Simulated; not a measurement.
**Sr2HN: how the settings move a relaxation**

Aim: see which settings change the result for Sr2HN, by how much, and at what cost.

Computed with an electronic-structure code (reference: DFT, PBEsol, PAW with the program's default frozen-core files, scalar-relativistic; relaxation of cell and atoms, unless a step's input says otherwise).

## Step 1: The structure to begin with

The structure is trigonal, space group R-3m (No. 166). The conventional cell has a = 3.813 Å, b = 3.813 Å, c = 18.907 Å, α = 90.00°, β = 90.00°, γ = 120.00°. Sr (site symmetry 3m) is surrounded by 3 N at 2.59 Å and 3 H at 2.84 Å. Around H (site symmetry -3m) lie 6 Sr at 2.84 Å. N (site symmetry -3m) has 6 Sr at 2.59 Å in its first shell of neighbours.

Coordinates:

```
CELL_PARAMETERS angstrom
1.90675 1.10086 6.30226
-1.90675 1.10086 6.30226
0.00000 -2.20172 6.30226
ATOMIC_POSITIONS crystal
Sr 0.76126 0.76126 0.76126
Sr 0.23874 0.23874 0.23874
H 0.00000 0.00000 0.00000
N 0.50000 0.50000 0.50000
```

## Step 2: The reference run

input.yaml

```yaml
crystal:
  lattice:
    - [1.90674884369, 1.10086195818, 6.302261]
    - [-1.90674884369, 1.10086195818, 6.302261]
    - [0.0, -2.20172391636, 6.302261]
  atoms:
    - { symbol: Sr, position: [0.76125588, 0.76125588, 0.76125588] }
    - { symbol: Sr, position: [0.23874412, 0.23874412, 0.23874412] }
    - { symbol: H, position: [0.0, 0.0, 0.0] }
    - { symbol: "N", position: [0.5, 0.5, 0.5] }
kpoints:
  mp_grid: { grid: [10, 10, 10] }
scf:
  occupations: { method: fermi_dirac, width: 0.1 }
hamiltonian:
  xc: pbesol
  pseudopotentials: { kind: paw }
relax:
  f_tol: 0.002
  max_steps: 80
  cell: {}
output:
  forces: true
  stress: true
  write_density: true
  write_potential: true
  elf: true
  volumetric_format: npy
```

Command:

```
$ dft run input.yaml --threads 2 --pin off --max-ram 6144MiB --backend cpu --events-out ev --progress --plain --runs-dir out
```

## Step 3: A run with other settings

Edit input.yaml of step 2 so:

```diff
@@ -11,5 +11,6 @@
 kpoints:
-  mp_grid: { grid: [10, 10, 10] }
+  mp_grid: { grid: [6, 6, 6] }
 scf:
-  occupations: { method: fermi_dirac, width: 0.1 }
+  occupations: { method: fixed }
+  initial_density: { chi_scale: 0.0 }
 hamiltonian:
@@ -28 +29,3 @@
   volumetric_format: npy
+basis:
+  ecutwfc: "14.7 Ry"
```

## Step 5: The same system, input altered

Edit input.yaml of step 2 so:

```diff
@@ -11,5 +11,5 @@
 kpoints:
-  mp_grid: { grid: [10, 10, 10] }
+  mp_grid: { grid: [8, 8, 8] }
 scf:
-  occupations: { method: fermi_dirac, width: 0.1 }
+  occupations: { method: fixed }
 hamiltonian:
@@ -24,5 +24,3 @@
   stress: true
-  write_density: true
-  write_potential: true
-  elf: true
-  volumetric_format: npy
+basis:
+  ecutrho_ratio: 12
```

(Steps that only read results are left out.)

Before running it: what results should come out? Wanted: for each run, ending; energy change; pressure; gap; force.

As calculated:

| run | ending | energy change | pressure (GPa) | gap (eV) | force (eV/Å) | cycles | time |
| --- | --- | --- | --- | --- | --- | --- | --- |
| reference | converged | 0 | 0.0 | 1.76 | 0.00 | 50 | 46 s |
| 1: mp_grid.grid [6, 6, 6], occupations.method fixed, chi_scale 0.0, ecutwfc 14.7 Ry | converged | +1.03 eV/atom (σ→0) | 0.0 | 1.64 | 0.00 | 128 | 17 s |
| 2: mp_grid.grid [8, 8, 8], occupations.method fixed, ecutrho_ratio 12 | converged | 0.0 meV/atom (σ→0) | 0.0 | 1.76 | 0.00 | 53 | 23 s |

Times don't compare one to one where runs were asked for different outputs or read a saved state (see the inputs); cycles may leave out searches for a lower state.

**Reading.** Of the converged runs whose energies compare with the reference's, «mp_grid.grid [6, 6, 6], occupations.method fixed, chi_scale 0.0, ecutwfc 14.7 Ry» moves the energy most (+1.03 eV/atom) and «mp_grid.grid [8, 8, 8], occupations.method fixed, ecutrho_ratio 12» least (0.0 meV/atom). Run 1 ran under the cutoff that the potentials recommend, as the log warns, so basis error is mixed into its values.

The gaps are Kohn-Sham values of a semilocal functional, not quasiparticle or optical gaps. Such gaps usually fall short of the measured ones.

Of two of the runs behind this (inputs of 4 atoms), the shorter needed 17 s of wall time and the longer 23 s, on 2 threads of Arm Neoverse V1. The hosts were shared with other jobs. The program was a development build.
